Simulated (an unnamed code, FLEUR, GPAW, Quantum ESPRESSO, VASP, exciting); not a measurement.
One calculation of SiC, 8 ways

```
Si C
1.0
     0.00000    2.17900    2.17900
     2.17900    0.00000    2.17900
     2.17900    2.17900    0.00000
Si C
1 1
Direct
  0.00000 0.00000 0.00000
  0.75000 0.75000 0.75000
```

Alike in all runs: task band structure; functional PBE; k mesh 10 × 10 × 10; occupations fermi-dirac, width 0.05 eV; no spin polarisation; no spin-orbit coupling. Pressure is positive in compression and, in plane waves, holds the error of the finite cutoff, which the unnamed code's Pulay term estimates and takes out. Gaps are the smaller of the mesh's and the band path's.

| program and potentials | plane-wave cutoff (eV) | notes | band gap (eV) | pressure (GPa) |
| --- | --- | --- | --- | --- |
| exciting, all-electron LAPW+lo, shipped species files, valence relativity iora* | - | - | 1.36 | - |
| VASP, PBE PAW files C, Si, release 54, 500 eV | 500 | - | 1.36 | 3.22 |
| GPAW, GPAW PAW data sets (gpaw-data 1.2.1) | 800 | - | 1.35 | 4.51 |
| unnamed code, all-electron LAPW, scalar-relativistic | - | - | 1.36 | 3.28 |
| unnamed code, JTH PAW | 780 | Pulay term of +0.07 GPa included | 1.36 | 2.73 |
| Quantum ESPRESSO, PseudoDojo 0.4.1 SR PBE standard | 1116 | - | 1.36 | 3.21 |
| FLEUR, all-electron, FLAPW | - | - | 1.36 | - |
| VASP, PBE PAW files C, Si, release 54, 520 eV | 520 | - | 1.36 | 3.21 |

The band gap spans 1.35 (GPAW, GPAW PAW data sets (gpaw-data 1.2.1)) to 1.36 eV (Quantum ESPRESSO, PseudoDojo 0.4.1 SR PBE standard), with all-electron results at 1.36. The pressure spans 2.73 (unnamed code, JTH PAW) to 4.51 GPa (GPAW, GPAW PAW data sets (gpaw-data 1.2.1)), with all-electron results at 3.28.

Differences between rows come from potentials, basis sets and numerical settings, since the functional is the same but for its coding. Runs on potential files found faulty are left out.

Wall times with 2 atoms in the input: PBE band structure in the unnamed code (2 runs), 3.7 to 11 s each on 1 to 2 threads. They ran on various Arm Neoverse and Intel Xeon processors. The hosts were shared, and the unnamed code was a development build. Quantum ESPRESSO was version 7.5.
